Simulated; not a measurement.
# SiO2: strain and displacement

```xyz
6
Lattice="-2.3740 2.3740 3.7440 2.3740 -2.3740 3.7440 2.3740 2.3740 -3.7440" Properties=species:S:1:pos:R:3 pbc="T T T"
Si    0.0000    0.0000    0.0000
Si    0.0000    2.3740    1.8720
O     1.1870    2.9599    2.8080
O     0.5858    1.1870    0.9360
O    -1.1870    1.7882    2.8080
O    -0.5858    3.5611    0.9360
```

Atoms are numbered in the order listed.

The cell is COD entry 9006285, as deposited and not checked against the literature; nothing was relaxed.

Level of theory: DFT, PBEsol, all-electron LAPW, scalar-relativistic.

Sampling and basis: a Γ-centred 7×7×7 k mesh, Fermi–Dirac smearing of 0.03 eV, basis error target 1 meV/atom, no spin polarisation.

The unchanged cell is at 1.01 GPa.

Semilocal functionals give too small gaps.

x, y and z are the Cartesian axes of the cell as listed; fractional coordinates follow a strain, and an engineering shear is twice the off-diagonal strain component.

**Question.** With this change (equal xy, yz and zx engineering shear strains of -3 %), what becomes of the energy and stress and forces and gap?

**Answer.** Energy change +19 meV/atom; stress change (xx, yy, zz, yz, xz, xy) 0.47, 0.47, 0.45, 5.65, 5.65, 3.45 GPa, compression positive; change of the force on Si1 (0.018, -1.559, -0.765) eV/Å; gap on the k mesh 5.98 → 5.90 eV.

**Question.** With this change (equal xy, yz and zx engineering shear strains of -1 %), what becomes of the energy and stress and forces and gap?

**Answer.** Energy change +2 meV/atom; stress change (xx, yy, zz, yz, xz, xy) 0.05, 0.05, 0.05, 1.84, 1.84, 1.11 GPa, compression positive; change of the force on Si1 (0.024, -0.497, -0.234) eV/Å; gap on the k mesh 5.98 → 5.97 eV.

With equal xy, yz and zx engineering shear strains of +2 %: energy change +8 meV/atom; stress change (xx, yy, zz, yz, xz, xy) 0.20, 0.20, 0.19, -3.57, -3.57, -2.13 GPa, compression positive; change of the force on Si1 (-0.098, 0.939, 0.413) eV/Å; gap on the k mesh 5.98 → 5.94 eV.

**Question.** With this change (equal xy, yz and zx engineering shear strains of -2 %), what becomes of the energy and stress and forces and gap?

**Answer.** Energy change +9 meV/atom; stress change (xx, yy, zz, yz, xz, xy) 0.20, 0.20, 0.20, 3.72, 3.72, 2.26 GPa, compression positive; change of the force on Si1 (0.030, -1.016, -0.488) eV/Å; gap on the k mesh 5.98 → 5.94 eV.

**Question.** With this change (equal xy, yz and zx engineering shear strains of +1 %), what becomes of the energy and stress and forces and gap?

**Answer.** Energy change +2 meV/atom; stress change (xx, yy, zz, yz, xz, xy) 0.05, 0.05, 0.05, -1.80, -1.80, -1.08 GPa, compression positive; change of the force on Si1 (-0.041, 0.478, 0.215) eV/Å; gap on the k mesh 5.98 → 5.97 eV.

With equal xy, yz and zx engineering shear strains of +3 %: energy change +18 meV/atom; stress change (xx, yy, zz, yz, xz, xy) 0.44, 0.44, 0.42, -5.31, -5.31, -3.14 GPa, compression positive; change of the force on Si1 (-0.172, 1.385, 0.595) eV/Å; gap on the k mesh 5.98 → 5.90 eV.

Run times: 7 timed runs behind this (inputs of 6 atoms) took 1.9 to 4.4 min of wall time each (median 4.2 min), on 2 threads of Arm Neoverse V2 or Intel Xeon Platinum 8375C (Ice Lake). Launch command: `dft run input.yaml --threads 2 --pin off --max-ram 8192MiB --backend cpu --events-out ev --progress --plain --runs-dir out`. The hosts were shared, and the program was a development build.
